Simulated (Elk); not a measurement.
# CuCl in Elk: the effect of functional

CuCl:

```xyz
4
Lattice="3.9100 0.0000 0.0000 -1.9550 3.3862 0.0000 0.0000 0.0000 6.4200" Properties=species:S:1:pos:R:3 pbc="T T T"
Cu    1.9550    1.1287    3.2100
Cu    0.0000    2.2574    0.0000
Cl    1.9550    1.1287    5.6817
Cl    0.0000    2.2574    2.4717
```

Alike in all runs:

```yaml
Program: Elk 11.2.3 (patched build)
Task: band structure
Potentials_or_basis: APW+lo
rgkmax: 8
k_mesh: 8 × 8 × 4
Occupations: fermi-dirac, width 0.05 eV
Spin: no spin polarisation
```

```csv
functional,gap on the mesh (eV)
PBEsol,0.34
LDA,0.30
TB-mBJ,?
```

Problem. What does the run with functional TB-mBJ give?

Solution. gap on the mesh 1.65 eV.

Caveats: some core charge leaks from the spheres; this is a model potential without an energy functional, so only levels have meaning (some runs).

Timing: 3 timed runs behind this (inputs of 4 atoms) took 44 s to 4.5 min of wall time each, on 8 threads of Arm Neoverse V2. The hosts were shared with other jobs.
